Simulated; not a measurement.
What U does to VS₂ (P-3m1)

The geometry is a structure from the Materials Project, held fixed and not relaxed.

Settings: PBE, 9×9×5 k mesh, Fermi–Dirac smearing of 0.05 eV. PAW means the program on its default frozen-core files; LAPW is all-electron LAPW. Site moments are integrated in spheres about the atoms, whose radii differ between the methods.

The reference run was typed so:

```yaml
crystal:
  lattice:
    - [3.2696652275, 0.0, 0.0]
    - [-1.6348326138, 2.8316131489, 0.0]
    - [0.0, 0.0, 5.93307177]
  atoms:
    - { symbol: V, position: [0.0, 0.0, 0.0], spin: -2.0 }
    - { symbol: S, position: [0.6666666667, 0.3333333333, 0.76062333] }
    - { symbol: S, position: [0.3333333333, 0.6666666667, 0.23937667] }
magnetization:
  spin_polarized: true
kpoints:
  mp_grid: { grid: [9, 9, 5] }
scf:
  occupations: { method: fermi_dirac, width: 0.05 }
hamiltonian:
  xc: pbe
  pseudopotentials: { kind: paw }
output:
  forces: true
  stress: true
  eigenvalues: true
  hubbard: { sites: [{ species: V, l: d }] }
  populations: true
```

Command: `dft run input.yaml --threads 2 --pin off --max-ram 6144MiB --backend cpu --events-out ev --progress --plain --runs-dir out`

The input for «U = 3 eV on V d» by LAPW differs from it in these lines, output keys apart:

```diff
-  pseudopotentials: { kind: paw }
+  pseudopotentials: { kind: all_electron, lapw: { basis_error: 0.001 } }
+  hubbard: { sites: [{ species: V, l: d, u_eff: 3 }] }
```

U is Dudarev's effective value on Löwdin-orthogonalised free-atom orbitals with fully localised double counting, unless a row says otherwise (a row with U and J takes Liechtenstein's form); the search for lower states is left at its default. Gaps are Kohn–Sham gaps on the k mesh over both spins.

Without U, PAW counts the shell on its file's own orbitals, so that entry can be offset from the others.

| run | largest site moment PAW (μB) | largest site moment LAPW (μB) | gap PAW (eV) | gap LAPW (eV) | V d electrons PAW | electrons LAPW | P PAW (GPa) | P LAPW (GPa) |
| --- | --- | --- | --- | --- | --- | --- | --- | --- |
| no U | 0.65 | 0.73 | metal | metal | 3.81 | 3.80 | -0.7 | -0.7 |
| U = 1 eV on V d | ? | – | metal | – | ? | – | 1.2 | – |
| U = 3 eV on V d | 1.18 | 1.30 | 0.06 | 0.06 | 3.67 | 3.67 | 4.3 | 4.3 |
| U = 3 eV on V d, around-mean-field double counting | 0.69 | 0.76 | metal | metal | 3.72 | 3.72 | 2.5 | 2.6 |

**Question.** What belongs in the row "U = 1 eV on V d", column "V d electrons PAW"?

**Answer.** 3.75.

**Question.** Fill in "largest site moment PAW (μB)" for the row "U = 1 eV on V d".

**Answer.** 1.02.

**Question.** Give the eigenvalues of the occupation matrix of V1 d for «U = 3 eV on V d, around-mean-field double counting» by PAW.

**Answer.** Majority spin: 0.25, 0.25, 0.43, 0.43, 0.92. Minority spin: 0.13, 0.23, 0.23, 0.44, 0.44.

The magnetic state is the one that this cell and start allow. It needn't be the compound's measured order, which may need a larger cell or be absent. Left out because they may lie on a higher state: PAW, U = 5 eV on V d; LAPW, U = 5 eV on V d.

Cost: 7 timed runs behind this (inputs of 3 atoms) took 5 s to 4.8 min of wall time each (median 46 s), on 2 threads of Arm Neoverse V1. The hosts were shared with other jobs. The program was a development build.
